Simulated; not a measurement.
Runs of the program on CsGeBr3. It takes space group R3m (No. 160, trigonal). Conventional cell: a = 7.939 Å, b = 7.939 Å, c = 10.005 Å, α = 90.00°, β = 90.00°, γ = 120.00°. Cs (site symmetry 3m) has 12 Br at 3.97 to 4.09 Å as nearest neighbours. Around Br (site symmetry m) lie 1 Ge at 2.55 Å. Around Ge (site symmetry 3m) lie 3 Br at 2.55 Å. The cell comes from a database or a generator and needn't be the stable form of this composition.

| task | cell | points for each segment of the path | gap on the mesh (eV) | pressure (GPa) | largest force (eV/Å) |
| --- | --- | --- | --- | --- | --- |
| band structure | as given | 14 | - | -0.7 | 0.14 |
| single point | atoms moved at random, drawn with an rms of 0.05 Å | - | 2.15 | -0.4 | 0.42 |
| single point | as given | - | (a) | -0.7 | 0.14 |
| relaxation of cell and atoms | relaxed | - | 2.01 | 0.0 | - |

Alike in all rows: level PBEsol; potentials or basis built-in PAW; no spin polarisation; k mesh 5 × 5 × 5; cutoff (eV) 420; smearing fermi-dirac 0.05 eV.

Problem. Estimate the missing entries.

Solution. (a) 2.18.

Caveats: spin-orbit coupling is left out, which moves the levels of the heavy elements; the PAW data sets come from PBE, with cores solved anew for the run's functional, which leaves a small shift of forces and pressure; odd divisions of the mesh miss points on the zone boundary, where band edges often lie, so the gap on the mesh can be too wide (some runs); the plane-wave basis is chosen anew once the cell has moved, so the energies of steps on either side of that aren't comparable (some runs).

A k mesh can miss the band edges, and the runs leave out spin-orbit coupling on Br, Cs, Ge.

Wall-clock times with 5 atoms in the input: PBEsol single point (2 runs), 8 to 23 s each; PBEsol band structure, 46 s; PBEsol cell relaxation, 59 s. They ran on 2 threads of Arm Neoverse V1. Launch command: `dft run input.yaml --threads 2 --pin off --max-ram 5632MiB --backend cpu --events-out ev --progress --plain --runs-dir out`. This isn't a like-for-like benchmark. The hosts were shared, and the program was a development build.
